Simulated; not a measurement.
# Screening insulators for a gate stack

Plane-wave DFT, PBEsol, scalar-relativistic PAW potentials, cutoff 420 eV, no spin-orbit coupling; no spin polarisation. Relaxed crystals; ε∞, Born charges and zone-centre modes by linear response, the static permittivity ε0 as ε∞ plus the sum over polar modes (harmonic, 0 K, means of the diagonal; stability checked at Γ only), gaps on the k mesh. A strong mode gives over 5 % of ε0 − ε∞.

| crystal | k mesh | gap (eV) | ε∞ | largest Born charge (e) | lowest strong polar mode (cm⁻¹) | ε0 |
| --- | --- | --- | --- | --- | --- | --- |
| AlN (P6_3mc) | 12×12×6 | 4.09 | 4.57 | 2.58 | 605 | 8.7 |
| Li₂O (Fm-3m) | 8×8×8 | 4.88 | 2.94 | 1.79 | 444 | 7.5 |
| MgO (Fm-3m) | 10×10×10 | 4.62 | 3.25 | 1.98 | 388 | 10.4 |
| HfO₂ (P2_1/c) | 6×6×6 | 3.97 | 4.95 | 5.15 | 227 | 18.2 |
| Ta₂O₅ (C2/c) | 6×6×4 | 3.18 | 5.66 | 7.21 | 194 | 32.5 |

The lattice part ε0 − ε∞ is a sum over polar modes of terms that go as (mode charge)²/(Mω² V), with M the moving mass and V the cell volume. Mω² is the mode's spring constant, so weak springs, large Born charges and dense packing raise it. It is largest in Ta₂O₅ (C2/c) (26.8), which also has the lowest strong polar mode.

**Question.** How thick may each film be at an equivalent oxide thickness of 1 nm, and which holds back direct tunnelling best?

**Answer.** A film of permittivity κ = ε0 and thickness t has the capacitance of SiO₂ (κ = 3.9) of thickness t × 3.9/κ, so t = κ/3.9 nm: AlN (P6_3mc) 2.2 nm, Li₂O (Fm-3m) 1.9 nm, MgO (Fm-3m) 2.7 nm, HfO₂ (P2_1/c) 4.7 nm, Ta₂O₅ (C2/c) 8.3 nm. The tunnelling current falls as exp(−2t√(2m*Φ)/ħ), so at fixed capacitance the exponent goes as κ√(m*Φ). Band offsets and tunnelling masses weren't computed; with a barrier in proportion to the gap and equal masses the measure is κ√E_g: Ta₂O₅ (C2/c) 58, HfO₂ (P2_1/c) 36, MgO (Fm-3m) 22, AlN (P6_3mc) 18, Li₂O (Fm-3m) 17. By it Ta₂O₅ (C2/c) leads, with the highest κ too. In this set gap and permittivity pull against each other, as they tend to among insulators. A real choice also needs offsets of over 1 eV to both bands of the channel, stability against it, and few traps; Kohn–Sham gaps are too small and ε∞ somewhat too large, and films are often amorphous or of another phase. Values over 25 (Ta₂O₅ (C2/c)) rest on soft modes, whose harmonic frequency hangs on volume and functional, and can be off by tens of per cent or more; films over some 5 nm leak through traps and over the barrier rather than by direct tunnelling, and let the drain field fringe into a short channel. Compounds of Li, Na, K, Rb or Cs are ruled out in practice, since their ions drift in the gate field and shift the threshold.

Cost: about 160 core-minutes for the runs cited, on Arm Neoverse V2, Arm Neoverse V1, Intel Xeon Processor @ 2.50GHz (Skylake/Cascade Lake) (shared hosts).